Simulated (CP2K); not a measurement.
Wanted: the native input for a CP2K 2026.2 run.

- Task: single point
- Functional: PBE
- Potentials or basis: GTH_POTENTIALS Bi GTH-PBE-q5, O GTH-PBE-q6; DZVP-MOLOPT-SR-GTH basis
- Density cutoff: 9524 eV
- k mesh: 8 × 8 × 5
- Occupations: fermi-dirac, width 0.05 eV
- Spin: no spin polarisation
- SCF solver: diagonalisation with k points
- Quickstep method: GPW
- EPS_DEFAULT: 1.0E-9
- EPS_SCF: 1.0E-6
- MAX_SCF: 100
- SCF_GUESS: ATOMIC
- k points reduced by the point group: yes
- Mesh centred on Gamma: yes
- CHOLESKY: OFF
- EPS_EIGVAL: 1.0E-7
- MIXING METHOD: BROYDEN_MIXING
- MIXING ALPHA: 0.4
- NBUFFER: 8
- NGRIDS: 4
- Basis sets: Bi DZVP-MOLOPT-SR-GTH-q5, O DZVP-MOLOPT-SR-GTH-q6
- Potentials: Bi GTH-PBE-q5 of GTH_POTENTIALS, O GTH-PBE-q6 of GTH_POTENTIALS
- ADDED_MOS: [16]
- REL_CUTOFF (Ry): 60 Ry
- MIXING BETA (1/bohr): 1.5 1/bohr
- CUTOFF of the grids: 700 Ry

The system is Bi2O3.

```
CELL_PARAMETERS angstrom
3.85352 0.00000 0.00000
-1.92676 3.33725 0.00000
0.00000 0.00000 5.92726
ATOMIC_POSITIONS crystal
Bi 0.33333 0.66667 0.24352
Bi 0.66667 0.33333 0.75648
O 0.00000 0.00000 0.00000
O 0.33333 0.66667 0.63152
O 0.66667 0.33333 0.36848
```

Measurements of this composition are mostly on another form, of space group No. 14.

The input as run:

bi2o3_scf.inp

```
&GLOBAL
  PROJECT bi2o3_scf
  RUN_TYPE ENERGY_FORCE
  PRINT_LEVEL LOW
&END GLOBAL
&FORCE_EVAL
  METHOD QS
  STRESS_TENSOR ANALYTICAL
  &DFT
    BASIS_SET_FILE_NAME BASIS_MOLOPT
    POTENTIAL_FILE_NAME GTH_POTENTIALS
    &MGRID
      CUTOFF 700
      REL_CUTOFF 60
      NGRIDS 4
    &END MGRID
    &QS
      METHOD GPW
      EPS_DEFAULT 1.0E-9
    &END QS
    &KPOINTS
      SCHEME MONKHORST-PACK 8 8 5
      GAMMA_CENTERED T
      SYMMETRY T
      SYMMETRY_BACKEND SPGLIB
    &END KPOINTS
    &SCF
      SCF_GUESS ATOMIC
      EPS_SCF 1.0E-6
      MAX_SCF 100
      ADDED_MOS 16
      CHOLESKY OFF
      EPS_EIGVAL 1.0E-7
      &DIAGONALIZATION ON
        ALGORITHM STANDARD
      &END DIAGONALIZATION
      &MIXING ON
        METHOD BROYDEN_MIXING
        ALPHA 0.4
        BETA 1.5
        NBUFFER 8
      &END MIXING
      &SMEAR ON
        METHOD FERMI_DIRAC
        ELECTRONIC_TEMPERATURE [K] 580.226
      &END SMEAR
    &END SCF
    &XC
      &XC_FUNCTIONAL PBE
      &END XC_FUNCTIONAL
    &END XC
    &PRINT
      &KPOINTS ON
      &END KPOINTS
      &MULLIKEN ON
      &END MULLIKEN
      &MO ON
        ENERGIES T
        OCCUPATION_NUMBERS T
        &EACH
          QS_SCF 0
        &END EACH
        ADD_LAST NUMERIC
      &END MO
    &END PRINT
  &END DFT
  &SUBSYS
    &CELL
      ABC 3.8535231672 3.8535231672 5.9272598622
      ALPHA_BETA_GAMMA 90.0000000000 90.0000000000 119.9999999998
      PERIODIC XYZ
    &END CELL
    &COORD
      SCALED
      Bi  0.3333333333 0.6666666667 0.2435176500
      Bi  0.6666666667 0.3333333333 0.7564823500
      O   0.0000000000 0.0000000000 0.0000000000
      O   0.3333333333 0.6666666667 0.6315187100
      O   0.6666666667 0.3333333333 0.3684812900
    &END COORD
    &KIND Bi
      BASIS_SET DZVP-MOLOPT-SR-GTH-q5
      POTENTIAL GTH-PBE-q5
    &END KIND
    &KIND O
      BASIS_SET DZVP-MOLOPT-SR-GTH-q6
      POTENTIAL GTH-PBE-q6
    &END KIND
    &PRINT
      &ATOMIC_COORDINATES ON
      &END ATOMIC_COORDINATES
      &CELL ON
      &END CELL
      &SYMMETRY ON
      &END SYMMETRY
    &END PRINT
  &END SUBSYS
  &PRINT
    &FORCES ON
    &END FORCES
    &STRESS_TENSOR ON
    &END STRESS_TENSOR
  &END PRINT
&END FORCE_EVAL
```

Potentials or basis: GTH_POTENTIALS Bi GTH-PBE-q5, O GTH-PBE-q6; DZVP-MOLOPT-SR-GTH basis.

Launch:

```sh
$ OMP_NUM_THREADS=1 cp2k.psmp -i bi2o3_scf.inp -o bi2o3_scf.out
```

Results of the run:

```yaml
Pressure: 8.3 GPa
Largest_force: 0.536 eV/Å
Band_gap_on_the_k_mesh: 1.17 eV, indirect (least direct gap 1.64 eV)
Mulliken_charges: Bi +1.18; O -0.78, -0.79 e
```

Caveat: Mulliken charges move with the basis; spin-orbit coupling is left out, which as a rule narrows the gap of such compounds by several tenths of an eV; an odd mesh through Γ misses points on the zone boundary, where band edges often lie; the basis of atomic orbitals isn't converged, which shifts pressures, moduli and gaps.

Run time: 37 s on 1 thread of Arm Neoverse V2, with other jobs on the host, peak memory 0.43 GiB.
